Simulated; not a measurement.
# ZnSe (Stilleite) (F-43m): a series of runs

The runs below take ZnSe (Stilleite) through relaxation of cell and atoms, electrostatic potential, single point, with BPBE+D3(BJ), revPBE+D4, B3LYP5.

Everything below comes from runs of the program. Logs are shortened: lines on timing, memory, paths and dates and some standing lists are left out, and cuts for length are marked.

**What was measured.**

From “Alloy Disordering Effects on the Thermal Conductivity and Energy Gap Temperature Dependence of Cd1−xZnxSe Ternary Crystals Grown by the Bridgman Method”, 2023, pmc:10253836, for a bulk crystal of ZnSe at 300 K: band gap 2.695 ± 0.003 eV (an exciton energy, a little under the gap).

The runs below are set against these values where they give the same quantity.

## 1. Starting point

Symmetry: F-43m, No. 216, cubic system. The conventional cell has a = 5.668 Å, b = 5.668 Å, c = 5.668 Å, α = 90.00°, β = 90.00°, γ = 90.00°. Around Se (site symmetry -43m) lie 4 Zn at 2.45 Å. Zn (site symmetry -43m) has 4 Se at 2.45 Å as nearest neighbours.

## 2. Relaxation of cell and atoms, BPBE+D3(BJ)

File input.yaml:

```yaml
crystal:
  lattice:
    - [0.0, 2.8338, 2.8338]
    - [2.8338, 0.0, 2.8338]
    - [2.8338, 2.8338, 0.0]
  atoms:
    - { symbol: Se, position_ang: [4.2507, 4.2507, 4.2507] }
    - { symbol: Zn, position_ang: [0.0, 0.0, 0.0] }
hamiltonian:
  xc: { exchange: b88, correlation: pbe }
  pseudopotentials: { kind: paw, level: accurate }
  dispersion: d3bj
kpoints:
  mp_grid: { grid: [8, 8, 8] }
scf:
  occupations: { method: gaussian, width: 0.01 }
output:
  forces: true
  stress: true
relax:
  f_tol: 0.01
  max_steps: 40
  cell: { stress_tol: 0.05 }
```

Potentials or basis: built-in PAW earlier set.

On the command line:

```console
$ dft run input.yaml --threads 1 --pin off --max-ram 2560MiB --backend cpu --events-out ev --progress --plain --runs-dir out
```

Standard output:

```text
Warning: the engine holds no damping parameters fitted to this dispersion correction and functional, so the run takes those fitted to blyp (hamiltonian.dispersion, under Limitations)
Warning: RAYON_NUM_THREADS=1 ignored (pool sized by the plan → 1); use --threads N
Engine: dft, aarch64-unknown-linux-gnu
Pseudopotentials: kind: paw, level: accurate
Pseudopotential: Se, paw, valence charge 16, recommended cutoff 580 eV (normal), Se.paw#accurate
Pseudopotential: Zn, paw, valence charge 20, recommended cutoff 800 eV (high), Zn.paw
Functional definition: unnamed
  exchange = b88_x
  correlation = pbe_c
Crystal: 2 atoms, lattice volume = 45.513 Å³
Basis set: ecut = 800 eV, 2277 PW (Γ), exchange–correlation on 80×80×80 points (8 copies of the dense FFT grid, shifted against one another)
Bands: 22, of which v1, the nominal top of the filled ones, is band 18 counted from 1 (17 counted from 0)
Symmetry: 24 space group operations
Space group: F-43m (ITA 216), of the structure as read, at distance tolerance 3.6e-5 Å
k-points: 29 of 512 (time reversal used)
Non-local potential: Se, projectors of the file, l = 0: 3, l = 1: 3, l = 2: 3, l = 3: 2, l = 4: 1
Non-local potential: Zn, projectors of the file, l = 0: 3, l = 1: 3, l = 2: 3, l = 3: 1
PAW form: soft (Blöchl's): semilocal exchange-correlation on the pseudo side does not see the compensation charge
PAW frozen core: Se, regenerated for the run's functional, and the local potential with it (the file was generated under x = pbe(κ = 0.804, μ = 0.2195149727645171), c = pbe(β = 0.06672455060314922))
PAW frozen core: Zn, regenerated for the run's functional, and the local potential with it (the file was generated under x = pbe(κ = 0.804, μ = 0.2195149727645171), c = pbe(β = 0.06672455060314922))
PAW one-centre angular grid: Se, 590 points (default); XC on 64 Gauss nodes
PAW one-centre angular grid: Zn, 590 points (default); XC on 64 Gauss nodes
Initial density: superposition of atomic densities (chi_scale 0.1, normalization cell, long waves kept (reshape's long-wave potential 0.00 eV rms))
Initial wavefunctions: pseudopotential atomic-orbital guess
Functional: x = b88, c = pbe(β = 0.06672455060314922)
SCF iter   1: F=—  HF=-12976.544427 eV  |F-HF|=—  |Δ(HF+E_count)|=         —  Δρ=9.53e-2  dr2=2.87e0  ethr=3.10e-3  ⟨swp⟩=5.0  Hψ=2782  notcnv=0
preconditioner: auto → none  [insulator: Δε(μ)=0.990 eV  Ē_g=13.424 eV  σ=0.010 eV  W_gap=1.00  n_scr=14 (ndim 8)  ℏωp=23.4 eV  f_vac=0.132  D(μ)=0.00/eV (n_scr^D=0)  ε∞_Penn≈4.0]
SCF iter   2: F=—  HF=-12975.908844 eV  |F-HF|=—  |Δ(HF+E_count)|=   6.36e-1  Δρ=6.40e-2  dr2=9.73e-1  ethr=3.10e-3  ⟨swp⟩=3.1  Hψ=1626  notcnv=0
SCF iter   3: F=—  HF=-12975.537432 eV  |F-HF|=—  |Δ(HF+E_count)|=   3.71e-1  Δρ=1.60e-2  dr2=6.63e-2  ethr=2.70e-3  ⟨swp⟩=2.0  Hψ=1374  notcnv=0
SCF iter   4: F=—  HF=-12975.518387 eV  |F-HF|=—  |Δ(HF+E_count)|=   1.90e-2  Δρ=4.51e-3  dr2=4.75e-3  ethr=1.84e-4  ⟨swp⟩=2.0  Hψ=1218  notcnv=0
SCF iter   5: F=—  HF=-12975.517206 eV  |F-HF|=—  |Δ(HF+E_count)|=   1.18e-3  Δρ=1.26e-3  dr2=4.72e-4  ethr=1.32e-5  ⟨swp⟩=2.0  Hψ=1248  notcnv=0
SCF iter   6: F=—  HF=-12975.517312 eV  |F-HF|=—  |Δ(HF+E_count)|=   1.06e-4  Δρ=1.08e-3  dr2=3.26e-4  ethr=1.31e-6  ⟨swp⟩=2.1  Hψ=1278  notcnv=0
[... 40 lines left out ...]
Initial wavefunctions: pseudopotential atomic-orbital guess (no wavefunctions were taken with the density)
iter 1 solved again at ethr=3.33e-8 eV; its pass at ethr=3.10e-3 eV (dr2=1.20e-5 eV) is discarded
SCF iter   1: F=—  HF=-12975.551203 eV  |F-HF|=—  |Δ(HF+E_count)|=         —  Δρ=1.60e-5  dr2=9.70e-9  ethr=3.33e-8  ⟨swp⟩=3.0  Hψ=4483  notcnv=0
preconditioner: auto → none  [insulator: Δε(μ)=1.530 eV  Ē_g=12.242 eV  σ=0.010 eV  W_gap=1.00  n_scr=14 (ndim 8)  ℏωp=24.1 eV  f_vac=0.160  D(μ)=0.00/eV (n_scr^D=0)  ε∞_Penn≈4.9]
SCF iter   2: F=—  HF=-12975.551207 eV  |F-HF|=—  |Δ(HF+E_count)|=   3.79e-6  Δρ=8.24e-6  dr2=2.90e-9  ethr=2.69e-11  ⟨swp⟩=2.0  Hψ=1128  notcnv=0
SCF iter   3: F=—  HF=-12975.551207 eV  |F-HF|=—  |Δ(HF+E_count)|=   5.15e-9  Δρ=3.73e-6  dr2=1.97e-9  ethr=8.06e-12  ⟨swp⟩=2.0  Hψ=1160  notcnv=0
SCF iter   4: F=—  HF=-12975.551207 eV  |F-HF|=—  |Δ(HF+E_count)|=  2.51e-10  Δρ=1.04e-6  dr2=1.34e-10  ethr=5.46e-12  ⟨swp⟩=2.0  Hψ=1141  notcnv=0
SCF iter   5: F=-12975.551207 eV  HF=-12975.551207 eV  |F-HF|=7.28e-12  |Δ(HF+E_count)|=  2.00e-11  Δρ=1.84e-7  dr2=2.48e-12  ethr=1.00e-12  ⟨swp⟩=4.0  Hψ=2956  notcnv=0
SCF 5 converged in 5 iterations: F = -12975.551207 eV  dr2 = 2.48e-12
relax step   5: F+E_penalty+E_count = -12975.55120726 eV  Δ(F+E_penalty+E_count) = +1.037e-5 eV  max|allowed force component| = 6.476e-17 eV/Å  Δτ_max = 0.0000 Å  P = +0.002 GPa  Ω = 42.841 Å³  stress off target by 1.68e-3 GPa  SCF on the basis re-selected at this cell (its energy is not comparable with the rows above)  (5 SCF iters)
basis re-selected at this cell: Δ(F+E_penalty+E_count) = +1.037e-5 eV, ΔP = +0.000 GPa vs the last step (what re-selecting the basis moved, of the pressure what is left beyond the Pulay correction that the steps carried, after the strain that the cell walked since its last selection, with what the two solves' SCF thresholds leave and, on support functions, any second-order correction that the steps lacked; it is no measure of the basis error at this ecutwfc). This SCF's stress stands 1.68e-3 GPa from its target on what of the cell is left free (relax.cell.stress_tol is 5.00e-2 GPa) and its largest allowed force component is 6.48e-17 eV/Å (relax.f_tol is 1.00e-2 eV/Å): within both
SCF converged after 5 iterations
Free energy (F): -12975.551207 eV
Harris-Foulkes:  -12975.551207 eV  (|F-HF|=7.28e-12)
Internal energy: -12975.551207 eV  (E = F + TS)
E sigma→0 (E₀):  -12975.551207 eV
Fermi energy:    9.195201 eV
--- Per-component energies (eV) ---
  E_band       = -1001.297948
  E_kinetic    = 731.426160
  E_local      = -10754.670572  (includes V_loc(G=0)·N_el)
  E_nonlocal   = 1475.006283
  E_hartree    = 4130.704424
  E_xc         = -404.784598
  E_vxc        = -296.301145  (∫ρ·V_xc dr)
  E_paw        = -3587.687467  (= ΣΔE_a, less E_core_relax)
  E_vpaw       = -418.167572  (= ΣTr[D̂ρ^β], less what the cores' own moments, if any, meet on the grid)
  E_core_relax = -0.000052  (the energy of the cores' relaxation)
  E_aug_tail   = 0.000042  (compensation charges beyond the density's cutoff)
  E_ewald      = -4563.917735
  E_disp       = -1.535730  (pairwise vdW)
  E_core_change = -0.091963  (= ΣΔE_core)
  E_smearing   = -0.000000  (= −TS)
  E_closure    = 0.000000  (closes the sum)
  Σ components = -12975.551207   (vs F -12975.551207, Δ=0.00e0)
--- Forces (eV/Å), atoms counted from 1 ---
  atom   1  Se     0.00000000    -0.00000000    -0.00000000
  atom   2  Zn    -0.00000000     0.00000000     0.00000000
  max |Σ_I F_I| component: 1.02e-16 eV/Å
--- Stress (GPa, compression-positive) ---
        0.001678       0.000000       0.000000
        0.000000       0.001678       0.000000
        0.000000       0.000000       0.001678
  P = ⅓ Tr σ = 0.0017 GPa (0.017 kbar)
--- Relaxed structure (4 steps of the walk, 4 accepted, 1 SCFs on fresh bases) ---
  F+E_penalty+E_count = -12975.55120726 eV   max|allowed force component| = 6.476e-17 eV/Å   (the final SCF, on the basis selected at the relaxed cell)
  cell:  # Å, volume = 42.8407 Å³
    - [2.9040753328735697e-33, 2.777210157188669, 2.7772101571886685]
    - [2.7772101571886685, 6.623840249335747e-33, 2.7772101571886685]
    - [2.7772101571886685, 2.777210157188669, 6.496455951831229e-33]
  atoms:
    - { symbol: Se, position: [0.7499999999999999, 0.7500000000000001, 0.75] }
    - { symbol: Zn, position: [1.9256127846344723e-34, -3.7379542289963285e-34, -6.683009076084345e-34] }
```

It took 26 s on 1 thread of Arm Neoverse V2, shared host; peak memory 0.37 GiB.

What came out:

```yaml
Free_energy: -12975.5512 eV
Relaxed_volume: 21.42 Å³/atom
Relaxed_cell: a = 3.928 Å, b = 3.928 Å, c = 3.928 Å, α = 60.00°, β = 60.00°, γ = 60.00°
Space_group_after_relaxing_to_0.05_Å: F-43m (No. 216)
Energy_gained_by_relaxing: 17.0 meV/atom
Ionic_steps: 5
Pressure_after_relaxing: 0.0 GPa
Band_gap_on_the_k_mesh: 1.53 eV
```

Step by step:
| step | energy change (eV) | largest force (eV/Å) | volume (Å³) |
| --- | --- | --- | --- |
| 1 | 0.0000 | 0.0000 | 45.51 |
| 2 | -0.0322 | 0.0000 | 43.44 |
| 3 | -0.0340 | 0.0000 | 42.77 |
| 4 | -0.0340 | 0.0000 | 42.84 |
| 5 | -0.0340 | 0.0000 | 42.84 |

Final structure:
```yaml
crystal:
  lattice:
    - [0.00000, 2.77721, 2.77721]
    - [2.77721, 0.00000, 2.77721]
    - [2.77721, 2.77721, 0.00000]
  atoms:
    - { symbol: Se, position: [0.75000, 0.75000, 0.75000] }
    - { symbol: Zn, position: [0.00000, 0.00000, 0.00000] }
```

Caveat: the plane-wave basis is chosen anew once the cell has moved, so the energies of steps on either side of that aren't comparable; the PAW data sets come from PBE, with cores solved anew for the run's functional, which leaves a small shift of forces and pressure; the dispersion damping was fitted for another functional or another form of the correction. A k mesh can miss the band edges.

(Continued in part 2 of 2.)
